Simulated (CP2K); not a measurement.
# AlFe under changes of volume

One of the cells (12.321 Å³/atom); the others are scaled copies at fixed shape and fractional positions:

```
Fe Al
1.0
     2.91000    0.00000    0.00000
     0.00000    2.91000    0.00000
     0.00000    0.00000    2.91000
Fe Al
1 1
Direct
  0.50000 0.50000 0.50000
  0.00000 0.00000 0.00000
```

| Quantity | Value |
| --- | --- |
| Program | CP2K 2026.2 |
| Functional | LDA |
| Potentials or basis | GTH_POTENTIALS Fe GTH-PADE-q16, Al GTH-PADE-q3; TZVP-MOLOPT-PBE-GTH basis |
| Density cutoff | 6803 eV |
| k mesh | 9 × 9 × 9 |
| Occupations | fermi-dirac, width 0.1 eV |
| Spin | collinear spin, ferromagnetic start |
| Starting moments | [3.0, 0.0] μB |

```tsv
volume (Å³/atom)	energy over the lowest point (meV/atom)	pressure (GPa)	moment (μB per cell)
11.582	0.00	-7.1	0.65
11.828	13.96	-10.5	0.67
12.075	32.89	-13.4	0.71
12.321	56.11	-16.0	0.74
12.568	83.10	-18.3	0.77
12.814	113.39	-20.3	0.81
13.060	?	?	?
```

**Question.** What does the run at 13.060 Å³/atom give?

**Answer.** Energy over the lowest point 146.64 meV/atom; pressure -22.1 GPa; moment 0.85 μB per cell.

Worked out: A Birch-Murnaghan fit of order 3 (a polynomial in V^(-2/3)) to the other rows has no minimum within the range. It gives 146.52 meV/atom at 13.060 Å³/atom, against the run's 146.64, and -dE/dV = -22.4 GPa, against -22.1. A straight line through the other rows of the moment, of slope 0.131 μB per Å³/atom, extrapolates to 0.84 μB, against the run's 0.85.

Energies are extrapolated to zero smearing.

Caveats: the basis of atomic orbitals isn't converged, which shifts pressures, moduli and gaps.

Time and hardware: 7 timed runs behind this (LDA single point; inputs of 2 atoms) took 83 s to 1.9 min of wall time each (median 99 s), on one thread of Arm Neoverse V2. Launch command: `OMP_NUM_THREADS=1 cp2k.psmp -i alfe_eos.inp -o alfe_eos.out`. The hosts were shared, so the times are rough.
